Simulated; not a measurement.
Sr$_{2}$NCl: 20 steps of 2.0 fs from 1200 K

Level of theory: DFT, PBEsol, all-electron LAPW, scalar-relativistic.

Command: `dft run input.yaml --threads 2 --pin off --max-ram 6144MiB --backend cpu --events-out ev --progress --plain --runs-dir out` The run took 11 min on 2 threads of Intel(R) Xeon(R) Platinum 8488C (Sapphire Rapids), on a shared host, peak memory 0.92 GiB.

```yaml
crystal:
  lattice:
    - [1.9443, 1.1225421284, 6.9659]
    - [-1.9443, 1.1225421284, 6.9659]
    - [0.0, -2.2450842568, 6.9659]
  atoms:
    - { symbol: Sr, position: [0.2308, 0.2308, 0.2308] }
    - { symbol: Sr, position: [0.7692, 0.7692, 0.7692] }
    - { symbol: "N", position: [0.5, 0.5, 0.5] }
    - { symbol: Cl, position: [0.0, 0.0, 0.0] }
kpoints:
  mp_grid: { grid: [6, 6, 6] }
scf:
  occupations: { method: fermi_dirac, width: 0.08 }
hamiltonian:
  xc: pbesol
  pseudopotentials: { kind: all_electron, lapw: { basis_error: 0.001 } }
output:
  forces: true
  stress: true
md:
  timestep: 2.0
  n_steps: 20
  ensemble: nve
  temperature: 1200
  initial_velocities: maxwell_boltzmann
  seed: 590076
```

The cell comes from COD entry 1528370, which wasn't checked; take it as a given geometry.

Each frame lists Cartesian positions (Å) and forces (eV/Å). Free energies count from the first step, -186964.1858 eV.

Step 0 (t = 0.0 fs): E = 0.0 meV, T = 1200 K, conserved energy 0.0 meV

```
Sr    0.0000    0.0000    4.8232     0.000   0.000  -0.120
Sr    0.0000    0.0000   16.0745     0.000   0.000   0.120
N     0.0000    0.0000   10.4489     0.000   0.000   0.000
Cl    0.0000    0.0000    0.0000     0.000   0.000   0.000
```

Step 1 (t = 2.0 fs): E = +3.1 meV, T = 1192 K, conserved energy 0.0 meV

```
Sr   -0.0021    0.0033    4.8331     0.007  -0.025  -0.231
Sr    0.0017    0.0048   16.0728    -0.007  -0.029   0.158
N    -0.0005   -0.0135   10.4457     0.002   0.036   0.010
Cl    0.0010   -0.0147   -0.0192    -0.002   0.018   0.062
```

Step 2 (t = 4.0 fs): E = +9.5 meV, T = 1175 K, conserved energy 0.0 meV

```
Sr   -0.0041    0.0067    4.8430     0.014  -0.050  -0.342
Sr    0.0035    0.0095   16.0712    -0.013  -0.056   0.196
N    -0.0010   -0.0268   10.4426     0.005   0.069   0.020
Cl    0.0021   -0.0293   -0.0382    -0.005   0.037   0.126
```

Step 3 (t = 6.0 fs): E = +19.2 meV, T = 1151 K, conserved energy 0.0 meV

```
Sr   -0.0062    0.0100    4.8527     0.021  -0.076  -0.454
Sr    0.0052    0.0142   16.0696    -0.021  -0.082   0.232
N    -0.0015   -0.0400   10.4396     0.009   0.100   0.030
Cl    0.0031   -0.0439   -0.0572    -0.009   0.058   0.193
```

Step 4 (t = 8.0 fs): E = +32.1 meV, T = 1117 K, conserved energy 0.0 meV

```
Sr   -0.0082    0.0132    4.8622     0.028  -0.102  -0.566
Sr    0.0069    0.0189   16.0682    -0.028  -0.106   0.266
N    -0.0020   -0.0529   10.4366     0.013   0.128   0.038
Cl    0.0041   -0.0584   -0.0759    -0.013   0.080   0.262
```

Step 5 (t = 10.0 fs): E = +48.0 meV, T = 1076 K, conserved energy 0.0 meV

```
Sr   -0.0103    0.0164    4.8714     0.036  -0.130  -0.678
Sr    0.0086    0.0235   16.0669    -0.035  -0.128   0.298
N    -0.0025   -0.0655   10.4338     0.018   0.154   0.046
Cl    0.0051   -0.0729   -0.0944    -0.019   0.104   0.334
```

Step 6 (t = 12.0 fs): E = +66.7 meV, T = 1028 K, conserved energy 0.0 meV

```
Sr   -0.0123    0.0196    4.8804     0.045  -0.158  -0.790
Sr    0.0103    0.0281   16.0657    -0.043  -0.149   0.328
N    -0.0029   -0.0776   10.4311     0.024   0.177   0.053
Cl    0.0061   -0.0872   -0.1125    -0.026   0.130   0.408
```

Step 7 (t = 14.0 fs): E = +88.0 meV, T = 973 K, conserved energy +0.1 meV

```
Sr   -0.0143    0.0227    4.8890     0.055  -0.187  -0.900
Sr    0.0120    0.0326   16.0646    -0.051  -0.169   0.356
N    -0.0032   -0.0893   10.4285     0.030   0.199   0.060
Cl    0.0071   -0.1014   -0.1301    -0.034   0.157   0.485
```

Step 8 (t = 16.0 fs): E = +111.7 meV, T = 912 K, conserved energy +0.1 meV

```
Sr   -0.0163    0.0257    4.8972     0.066  -0.217  -1.010
Sr    0.0136    0.0370   16.0637    -0.059  -0.188   0.381
N    -0.0034   -0.1003   10.4261     0.036   0.218   0.066
Cl    0.0080   -0.1154   -0.1472    -0.043   0.187   0.563
```

Step 9 (t = 18.0 fs): E = +137.4 meV, T = 846 K, conserved energy +0.1 meV

```
Sr   -0.0182    0.0286    4.9050     0.077  -0.248  -1.117
Sr    0.0152    0.0414   16.0630    -0.066  -0.205   0.403
N    -0.0036   -0.1108   10.4238     0.043   0.236   0.071
Cl    0.0089   -0.1293   -0.1637    -0.054   0.218   0.642
```

Step 10 (t = 20.0 fs): E = +164.6 meV, T = 776 K, conserved energy +0.1 meV

```
Sr   -0.0202    0.0314    4.9122     0.090  -0.280  -1.221
Sr    0.0168    0.0456   16.0624    -0.074  -0.222   0.423
N    -0.0036   -0.1207   10.4218     0.049   0.252   0.075
Cl    0.0097   -0.1429   -0.1795    -0.065   0.250   0.722
```

Step 11 (t = 22.0 fs): E = +192.9 meV, T = 703 K, conserved energy +0.1 meV

```
Sr   -0.0220    0.0341    4.9190     0.104  -0.313  -1.322
Sr    0.0184    0.0498   16.0621    -0.081  -0.237   0.440
N    -0.0035   -0.1298   10.4200     0.055   0.267   0.079
Cl    0.0104   -0.1562   -0.1946    -0.078   0.284   0.803
```

Step 12 (t = 24.0 fs): E = +221.9 meV, T = 629 K, conserved energy +0.2 meV

```
Sr   -0.0239    0.0367    4.9251     0.119  -0.346  -1.418
Sr    0.0199    0.0539   16.0619    -0.088  -0.252   0.454
N    -0.0033   -0.1383   10.4184     0.061   0.280   0.082
Cl    0.0111   -0.1692   -0.2087    -0.092   0.318   0.882
```

Step 13 (t = 26.0 fs): E = +250.9 meV, T = 554 K, conserved energy +0.2 meV

```
Sr   -0.0256    0.0391    4.9306     0.134  -0.378  -1.509
Sr    0.0214    0.0578   16.0619    -0.094  -0.266   0.466
N    -0.0028   -0.1459   10.4170     0.066   0.292   0.085
Cl    0.0117   -0.1818   -0.2219    -0.106   0.352   0.959
```

Step 14 (t = 28.0 fs): E = +279.4 meV, T = 480 K, conserved energy +0.3 meV

```
Sr   -0.0274    0.0413    4.9355     0.150  -0.410  -1.594
Sr    0.0228    0.0616   16.0622    -0.100  -0.279   0.474
N    -0.0022   -0.1527   10.4158     0.071   0.304   0.087
Cl    0.0121   -0.1941   -0.2340    -0.121   0.385   1.033
```

Step 15 (t = 30.0 fs): E = +306.7 meV, T = 410 K, conserved energy +0.3 meV

```
Sr   -0.0290    0.0434    4.9397     0.166  -0.441  -1.670
Sr    0.0242    0.0654   16.0626    -0.105  -0.291   0.479
N    -0.0014   -0.1587   10.4149     0.074   0.314   0.088
Cl    0.0124   -0.2060   -0.2450    -0.136   0.418   1.103
```

Step 16 (t = 32.0 fs): E = +332.3 meV, T = 344 K, conserved energy +0.3 meV

```
Sr   -0.0306    0.0452    4.9431     0.182  -0.470  -1.738
Sr    0.0256    0.0689   16.0633    -0.109  -0.303   0.481
N    -0.0004   -0.1639   10.4142     0.077   0.323   0.089
Cl    0.0126   -0.2174   -0.2549    -0.150   0.449   1.167
```

Step 17 (t = 34.0 fs): E = +355.5 meV, T = 285 K, conserved energy +0.4 meV

```
Sr   -0.0321    0.0469    4.9457     0.196  -0.496  -1.796
Sr    0.0269    0.0724   16.0641    -0.112  -0.313   0.481
N     0.0008   -0.1681   10.4138     0.079   0.331   0.089
Cl    0.0126   -0.2283   -0.2634    -0.164   0.478   1.226
```

Step 18 (t = 36.0 fs): E = +375.7 meV, T = 233 K, conserved energy +0.4 meV

```
Sr   -0.0335    0.0483    4.9476     0.210  -0.519  -1.842
Sr    0.0281    0.0757   16.0652    -0.114  -0.323   0.477
N     0.0022   -0.1714   10.4137     0.080   0.338   0.089
Cl    0.0124   -0.2387   -0.2706    -0.175   0.504   1.276
```

Step 19 (t = 38.0 fs): E = +392.3 meV, T = 190 K, conserved energy +0.4 meV

```
Sr   -0.0348    0.0495    4.9487     0.221  -0.539  -1.876
Sr    0.0293    0.0789   16.0665    -0.116  -0.332   0.470
N     0.0039   -0.1738   10.4137     0.079   0.344   0.088
Cl    0.0120   -0.2485   -0.2764    -0.185   0.527   1.318
```

Step 20 (t = 40.0 fs): E = +405.1 meV, T = 157 K, conserved energy +0.4 meV

```
Sr   -0.0361    0.0504    4.9489     0.231  -0.555  -1.898
Sr    0.0305    0.0819   16.0680    -0.116  -0.341   0.461
N     0.0058   -0.1753   10.4140     0.078   0.349   0.086
Cl    0.0115   -0.2578   -0.2808    -0.192   0.547   1.350
```

Task: What is the mean temperature over the last 11 frames?

Result: 433 K; so short a run of so small a cell isn't equilibrated.
